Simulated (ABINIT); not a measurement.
# PtS (P4_2/mmc) in ABINIT: further runs

One crystal, PtS, is run at these levels: LDA, PBEsol; tasks: band structure.

All numbers are computed with ABINIT 10.8.3 (patched build); they aren't measurements. Logs are shortened: lines on timing, memory, paths and dates and some standing lists are left out, and cuts for length are marked. The log counts tension as positive stress, the text compression.

## 1. Starting point

The structure is tetragonal, space group P4_2/mmc (No. 131). The conventional cell has a = 3.494 Å, b = 3.494 Å, c = 6.116 Å, α = 90.00°, β = 90.00°, γ = 90.00°. Around Pt (site symmetry mmm) lie 4 S at 2.32 Å. S (site symmetry -4m2) has 4 Pt at 2.32 Å as nearest neighbours.

The cell comes from a database or a generator and needn't be the stable form of this composition.

## 2. Band structure, LDA

run.abi

```
# Datasets: ground state, then fixed potential
ndtset 2

# Pseudopotentials
pp_dirpath "./"
pseudos "Pt.LDA_PW-JTH.xml, S.LDA_PW-JTH.xml"

# Structure
acell 3.49446173 3.49446173 6.11629389 Angstrom
rprim
     1.0000000000     0.0000000000     0.0000000000
     0.0000000000     1.0000000000     0.0000000000
     0.0000000000     0.0000000000     1.0000000000
ntypat 2
znucl 78 16
natom 4
typat 1 1 2 2
xcart
     0.0000000000     3.3017878113     0.0000000000
     3.3017878113     0.0000000000     5.7790601749
     0.0000000000     0.0000000000     2.8895300875
     0.0000000000     0.0000000000     8.6685902624

# Plane-wave basis
ecut 20.0
pawecutdg 40.0

# Exchange and correlation
ixc 7

# Bands and occupations
occopt 3
tsmear 0.05 eV

# SCF cycle
nstep 100

# Output
iomode 3
prtwf 0
prteig 0
prtebands 0
prtden1 1
prtvha1 1
prtvclmb1 1
prtpot1 1

# Dataset 1
kptopt1 1
ngkpt1 8 8 5
nshiftk1 1
shiftk1 0.0 0.0 0.0
nband1 20
tolvrs1 1.0e-9

# Dataset 2: bands along G-X-M-G-Z-R-A-Z
iscf2 -2
getden2 1
nband2 26
nbdbuf2 4
tolwfr2 1.0e-11
kptopt2 -7
ndivsm2 6
prteig2 1
kptbounds2
     0.0000000000     0.0000000000     0.0000000000
     0.0000000000     0.5000000000     0.0000000000
     0.5000000000     0.5000000000     0.0000000000
     0.0000000000     0.0000000000     0.0000000000
     0.0000000000     0.0000000000     0.5000000000
     0.0000000000     0.5000000000     0.5000000000
     0.5000000000     0.5000000000     0.5000000000
     0.0000000000     0.0000000000     0.5000000000
```

Potentials or basis: JTH PAW LDA v2.0.

The run is started by

```
abinit run.abi > log 2>&1
```

run.abo:

```text
.Version 10.8.3 of ABINIT
 DATASET    1 : space group P4_2/m m c (#131); Bravais tP (primitive tetrag.)
================================================================================
 Values of the parameters that define the memory need for DATASET  1.
     intxc =       0    ionmov =       0      iscf =      17    lmnmax =      18
     lnmax =       6     mgfft =      48  mpssoang =       3    mqgrid =    3291
     natom =       4  nloc_mem =       2    nspden =       1   nspinor =       1
    nsppol =       1      nsym =      16    n1xccc =       1    ntypat =       2
    occopt =       3   xclevel =       1
       mpw =        2169          nfft =       43200          nkpt =          45
 PAW method is used; the additional fine FFT grid is defined by:
   mgfftf=        72    nfftf =    115200
================================================================================
================================================================================

 DATASET    2 : space group P4_2/m m c (#131); Bravais tP (primitive tetrag.)
================================================================================
 Values of the parameters that define the memory need for DATASET  2.
     intxc =       0    ionmov =       0      iscf =      -2    lmnmax =      18
     lnmax =       6     mgfft =      48  mpssoang =       3    mqgrid =    3291
     natom =       4  nloc_mem =       2    nspden =       1   nspinor =       1
    nsppol =       1      nsym =      16    n1xccc =       1    ntypat =       2
    occopt =       3   xclevel =       1
       mpw =        2178          nfft =       43200          nkpt =          81
 PAW method is used; the additional fine FFT grid is defined by:
   mgfftf=        72    nfftf =    115200
================================================================================
================================================================================

--------------------------------------------------------------------------------
------------- Echo of variables that govern the present computation ------------
--------------------------------------------------------------------------------
 -outvars: echo values of preprocessed input variables --------
            acell      6.6035756272E+00  6.6035756272E+00  1.1558120358E+01 Bohr
              amu      1.95080000E+02  3.20660000E+01
             ecut      2.00000000E+01 Hartree
           getden1          0
           getden2          1
             iscf1         17
             iscf2         -2
                       outvar_i_n : Printing only first  50 k-points.
              ixc           7
           jdtset        1    2
                       outvar_i_n : Printing only first  50 k-points.
           kptopt1          1
           kptopt2         -7
         kptrlatt        8    0    0      0    8    0      0    0    5
          kptrlen1     5.28286050E+01
          kptrlen2     3.00000000E+01
            natom           4
            nband1         20
            nband2         26
           nbdbuf1          0
           nbdbuf2          4
           ndtset           2
           ndivsm1          0
           ndivsm2          6
            ngfft          30      30      48
          ngfftdg          40      40      72
             nkpt1         45
             nkpt2         81
            nstep         100
             nsym          16
           ntypat           2
           occopt           3
        pawecutdg      4.00000000E+01 Hartree
        prtebands           0
           prteig1          0
           prteig2          1
           prtpot1          1
           prtpot2          0
         prtvclmb1          1
         prtvclmb2          0
           prtvha1          1
           prtvha2          0
            prtwf           0
           shiftk1     0.00000000E+00  0.00000000E+00  0.00000000E+00
           shiftk2     5.00000000E-01  5.00000000E-01  5.00000000E-01
          spgroup         131
           tolvrs1     1.00000000E-09
           tolvrs2     0.00000000E+00
           tolwfr1     0.00000000E+00
           tolwfr2     1.00000000E-11
           tsmear      1.83746611E-03 Hartree
            typat      1  1  2  2
           useylm           1
                       outvars : Printing only first  50 k-points.
           xangst     -6.0404345481E-10  1.7472308644E+00 -1.0402487741E-09
                       1.7472308644E+00 -6.0404345481E-10  3.0581469440E+00
                      -6.0404345481E-10 -6.0404345481E-10  1.5290734715E+00
                      -6.0404345481E-10 -6.0404345481E-10  4.5872204165E+00
            xcart     -1.1414766977E-09  3.3017878124E+00 -1.9657852858E-09
                       3.3017878124E+00 -1.1414766977E-09  5.7790601769E+00
                      -1.1414766977E-09 -1.1414766977E-09  2.8895300875E+00
[... 262 lines left out ...]
 Coarse grid specifications (used for wave-functions):

 getcut: wavevector=  0.0000  0.0000  0.0000  ngfft=  30  30  48
         ecut(hartree)=     20.000   => boxcut(ratio)=   2.06288

 Fine grid specifications (used for densities):

 getcut: wavevector=  0.0000  0.0000  0.0000  ngfft=  40  40  72
         ecut(hartree)=     40.000   => boxcut(ratio)=   2.12758
--------------------------------------------------------------------------------

================================================================================
 Non-SCF case, kpt    1 (  0.00000  0.00000  0.00000), residuals and eigenvalues=
  7.43E-12  9.56E-12  9.69E-12  4.36E-12  8.68E-12  8.99E-12  5.56E-12  6.48E-12
  7.16E-12  8.18E-12  5.18E-12  5.08E-12  8.56E-12  7.11E-12  4.25E-12  6.98E-12
  3.35E-12  3.71E-12  6.62E-12  5.59E-12  4.79E-12  8.84E-12  6.21E-12  2.91E-11
  2.33E-06  5.77E-04
 -3.3970E-01 -2.6028E-01 -9.9740E-02 -5.5406E-03 -5.5406E-03  6.7499E-02
  1.0297E-01  1.1929E-01  1.2615E-01  1.2615E-01  1.4608E-01  1.4608E-01
  1.4762E-01  1.5461E-01  1.5878E-01  1.7239E-01  3.4900E-01  3.4900E-01
  3.5199E-01  4.1330E-01  4.8001E-01  4.8197E-01  5.0223E-01  5.0223E-01
  5.9087E-01  6.2261E-01
 Non-SCF case, kpt    2 (  0.00000  0.04545  0.00000), residuals and eigenvalues=
[... 785 lines left out ...]
  9.1027E-02  9.1027E-02  1.1594E-01  1.1594E-01  1.4272E-01  1.4272E-01
  1.5242E-01  1.5242E-01  2.1350E-01  2.1350E-01  2.7760E-01  2.7760E-01
  4.2941E-01  4.2941E-01  4.6413E-01  4.6413E-01  5.9723E-01  5.9723E-01
  6.0971E-01  6.0975E-01
 Non-SCF case, kpt   81 (  0.00000  0.00000  0.50000), residuals and eigenvalues=
  4.49E-12  8.43E-12  3.83E-12  6.50E-12  5.39E-12  9.62E-12  7.29E-12  7.56E-12
  6.61E-12  7.02E-12  6.44E-12  8.57E-12  5.41E-12  6.03E-12  3.12E-12  7.43E-12
  7.34E-12  8.46E-12  5.31E-12  6.07E-12  5.63E-12  6.79E-12  1.00E-07  2.13E-06
  8.31E-07  2.70E-06
 -3.0920E-01 -3.0920E-01 -7.8734E-03 -7.8734E-03 -3.3393E-03 -3.3393E-03
  9.3369E-02  9.3369E-02  1.1543E-01  1.1543E-01  1.4128E-01  1.4128E-01
  1.5306E-01  1.5306E-01  2.1385E-01  2.1385E-01  2.7834E-01  2.7834E-01
  4.2802E-01  4.2802E-01  4.6208E-01  4.6208E-01  5.9956E-01  5.9956E-01
  6.0967E-01  6.0968E-01

--- !ResultsGS
iteration_state: {dtset: 2, }
comment   : Summary of ground state results
lattice_vectors:
- [  6.6035756,   0.0000000,   0.0000000, ]
- [  0.0000000,   6.6035756,   0.0000000, ]
- [  0.0000000,   0.0000000,  11.5581204, ]
lattice_lengths: [   6.60358,    6.60358,   11.55812, ]
lattice_angles: [ 90.000,  90.000,  90.000, ] # degrees, (23, 13, 12)
lattice_volume:   5.0401739E+02
convergence: {deltae:  0.000E+00, res2:  0.000E+00, residm:  9.992E-12, diffor:  0.000E+00, }
etotal    :  -7.51754218E+01
entropy   :   0.00000000E+00
fermie    :   2.32987053E-01
cartesian_stress_tensor: null
pressure_GPa: null
xred      :
- [ -1.7286E-10,   5.0000E-01,  -1.7008E-10, Pt]
- [  5.0000E-01,  -1.7286E-10,   5.0000E-01, Pt]
- [ -1.7286E-10,  -1.7286E-10,   2.5000E-01,  S]
- [ -1.7286E-10,  -1.7286E-10,   7.5000E-01,  S]
cartesian_forces: null
force_length_stats: {min: null, max: null, mean: null, }
...

 Integrated electronic density in atomic spheres:
 ------------------------------------------------
 Atom  Sphere_radius  Integrated_density
    1        2.51622          8.74554793
    2        2.51622          8.74554793
    3        1.90380          3.60501367
    4        1.90380          3.60501367

================================================================================

 ----iterations are completed or convergence reached----

 Mean square residual over all n,k,spin=   71.401E-13; max=  99.922E-13
 reduced coordinates (array xred) for    4 atoms
      -0.000000000173      0.499999999827     -0.000000000170
       0.499999999827     -0.000000000173      0.499999999830
      -0.000000000173     -0.000000000173      0.249999999830
      -0.000000000173     -0.000000000173      0.749999999830

 cartesian coordinates (angstrom) at end:
    1     -0.00000000060404     1.74723086439596    -0.00000000104025
    2      1.74723086439596    -0.00000000060404     3.05814694395975
    3     -0.00000000060404    -0.00000000060404     1.52907347145975
    4     -0.00000000060404    -0.00000000060404     4.58722041645975
 length scales=  6.603575627166  6.603575627166 11.558120357663 bohr
              =  3.494461730000  3.494461730000  6.116293890000 angstroms
 Eigenvalues (hartree) for nkpt=  81  k points:
 kpt#   1, nband= 26, wtk=  1.00000, kpt=  0.0000  0.0000  0.0000 (reduced coord)
  -0.33970   -0.26028   -0.09974   -0.00554   -0.00554    0.06750    0.10297    0.11929
   0.12615    0.12615    0.14608    0.14608    0.14762    0.15461    0.15878    0.17239
   0.34900    0.34900    0.35199    0.41330    0.48001    0.48197    0.50223    0.50223
   0.59087    0.62261
 kpt#   2, nband= 26, wtk=  1.00000, kpt=  0.0000  0.0455  0.0000 (reduced coord)
  -0.33914   -0.26045   -0.09897   -0.00537   -0.00529    0.06708    0.09849    0.11929
   0.12359    0.12882    0.14462    0.14614    0.14835    0.15595    0.16043    0.17361
   0.34497    0.34842    0.35391    0.41688    0.47484    0.48388    0.50162    0.50352
   0.59530    0.62028
 kpt#   3, nband= 26, wtk=  1.00000, kpt=  0.0000  0.0909  0.0000 (reduced coord)
  -0.33749   -0.26094   -0.09671   -0.00488   -0.00451    0.06476    0.08964    0.11784
   0.12009    0.13358    0.14061    0.14631    0.14868    0.15912    0.16536    0.17677
   0.33579    0.34673    0.35919    0.42502    0.45536    0.49501    0.50283    0.50731
   0.60303    0.61663
 kpt#   4, nband= 26, wtk=  1.00000, kpt=  0.0000  0.1364  0.0000 (reduced coord)
  -0.33483   -0.26173   -0.09304   -0.00410   -0.00308    0.05710    0.08370    0.11112
[... 374 lines left out ...]
  -0.30768   -0.30768   -0.01733   -0.01733    0.00864    0.00864    0.08488    0.08488
   0.11745    0.11745    0.14621    0.14621    0.15058    0.15058    0.21240    0.21240
   0.27569    0.27569    0.43300    0.43300    0.47030    0.47030    0.59248    0.59252
   0.60766    0.60788
 kpt#  80, nband= 26, wtk=  1.00000, kpt=  0.0333  0.0333  0.5000 (reduced coord)
  -0.30882   -0.30882   -0.01215   -0.01215    0.00158    0.00158    0.09103    0.09103
   0.11594    0.11594    0.14272    0.14272    0.15242    0.15242    0.21350    0.21350
   0.27760    0.27760    0.42941    0.42941    0.46413    0.46413    0.59723    0.59723
   0.60971    0.60975
 kpt#  81, nband= 26, wtk=  1.00000, kpt=  0.0000  0.0000  0.5000 (reduced coord)
  -0.30920   -0.30920   -0.00787   -0.00787   -0.00334   -0.00334    0.09337    0.09337
   0.11543    0.11543    0.14128    0.14128    0.15306    0.15306    0.21385    0.21385
   0.27834    0.27834    0.42802    0.42802    0.46208    0.46208    0.59956    0.59956
   0.60967    0.60968

== END DATASET(S) ==============================================================
================================================================================

 -outvars: echo values of variables after computation  --------
            acell      6.6035756272E+00  6.6035756272E+00  1.1558120358E+01 Bohr
           etotal1    -7.5175421758E+01
            fcart1    -1.1945966091E-31 -1.1945966091E-31  3.2760796980E-30
                      -1.1945966091E-31 -1.1945966091E-31  3.2760796980E-30
                       8.3621762638E-31 -5.9729830455E-31 -5.4601328300E-30
                      -5.9729830455E-31  8.3621762638E-31 -1.0920265660E-30
           strten1     1.6702018560E-04  1.6702018560E-04  2.2325960355E-04
                       0.0000000000E+00  0.0000000000E+00  0.0000000000E+00
           xangst     -6.0404345481E-10  1.7472308644E+00 -1.0402487741E-09
                       1.7472308644E+00 -6.0404345481E-10  3.0581469440E+00
                      -6.0404345481E-10 -6.0404345481E-10  1.5290734715E+00
                      -6.0404345481E-10 -6.0404345481E-10  4.5872204165E+00
             xred     -1.7285736731E-10  4.9999999983E-01 -1.7007828479E-10
                       4.9999999983E-01 -1.7285736731E-10  4.9999999983E-01
                      -1.7285736731E-10 -1.7285736731E-10  2.4999999983E-01
                      -1.7285736731E-10 -1.7285736731E-10  7.4999999983E-01
 Calculation completed.
```

Run time: 8.2 min. Hardware: 1 thread of Intel Xeon at 2.50GHz (Skylake/Cascade Lake), shared host; peak memory 0.16 GiB.

Results:

- Free energy: -2045.6274 eV
- Pressure: -5.5 GPa
- Band gap on the k mesh: 0.26 eV, direct
- Band gap along the path: 0.26 eV, direct

Levels at the corners of the path, in eV from the valence-band top:
| point | band 13 | band 14 | band 15 | band 16 | band 17 | band 18 | band 19 | band 20 |
| --- | --- | --- | --- | --- | --- | --- | --- | --- |
| Γ | -2.14 | -1.95 | -1.84 | -1.47 | 3.34 | 3.34 | 3.42 | 5.09 |
| X | -2.10 | -0.95 | -0.43 | -0.36 | 1.23 | 2.56 | 2.68 | 4.83 |
| M | -2.38 | -1.89 | 0.00 | 0.00 | 0.26 | 1.22 | 4.12 | 5.71 |
| Γ | -2.14 | -1.95 | -1.84 | -1.47 | 3.34 | 3.34 | 3.42 | 5.09 |
| Z | -1.99 | -1.99 | -0.34 | -0.34 | 1.42 | 1.42 | 5.49 | 5.49 |
| R | -2.01 | -1.88 | -1.84 | -0.53 | 1.95 | 3.38 | 3.72 | 5.48 |
| A | -1.14 | -1.14 | -0.20 | -0.20 | 1.55 | 1.55 | 3.25 | 3.25 |
| Z | -1.99 | -1.99 | -0.34 | -0.34 | 1.42 | 1.42 | 5.49 | 5.49 |

Caveat: spin-orbit coupling is left out, which moves the levels of the heavy elements; the atomic spheres overlap.

## 3. Band structure, PBEsol

run.abi, as its differences from that of step 2:

```diff
@@ -5,3 +5,3 @@
 pp_dirpath "./"
-pseudos "Pt.LDA_PW-JTH.xml, S.LDA_PW-JTH.xml"
+pseudos "Pt.GGA_PBE-JTH.xml, S.GGA_PBE-JTH.xml"
 
@@ -26,5 +26,6 @@
 pawecutdg 40.0
+pawxcdev 0
 
 # Exchange and correlation
-ixc 7
+ixc -116133
```

Potentials or basis: JTH PAW PBE v2.0.

The run is started by

```
abinit run.abi > log 2>&1
```

Run time: 9.5 min. Hardware: 1 thread of Intel Xeon at 2.50GHz (Skylake/Cascade Lake), shared host; peak memory 0.19 GiB.

It converged, with:

```
Free energy             : -2035.6371 eV
Pressure                : -1.8 GPa
Band gap on the k mesh  : 0.29 eV, direct
Band gap along the path : 0.29 eV, direct
```

Stress tensor (GPa, compression positive):
```
-1.58  0.00  0.00
 0.00 -1.58  0.00
 0.00  0.00 -2.31
```

Levels at the corners of the path, in eV from the valence-band top:
```csv
point,band 13,band 14,band 15,band 16,band 17,band 18,band 19,band 20
Γ,-2.14,-1.93,-1.83,-1.45,3.35,3.35,3.49,5.14
X,-2.10,-0.95,-0.43,-0.35,1.27,2.57,2.70,4.90
M,-2.38,-1.89,0.00,0.00,0.29,1.24,4.14,5.75
Γ,-2.14,-1.93,-1.83,-1.45,3.35,3.35,3.49,5.14
Z,-1.99,-1.99,-0.33,-0.33,1.43,1.43,5.54,5.54
R,-2.01,-1.88,-1.82,-0.53,1.98,3.39,3.76,5.52
A,-1.13,-1.13,-0.21,-0.21,1.56,1.56,3.28,3.28
Z,-1.99,-1.99,-0.33,-0.33,1.43,1.43,5.54,5.54
```

Caveat: the PAW data sets were made with another functional, which shifts forces and pressure a little; spin-orbit coupling is left out, which moves the levels of the heavy elements; the atomic spheres overlap. A hybrid or GW would open this gap; PBEsol tends to underestimate it.
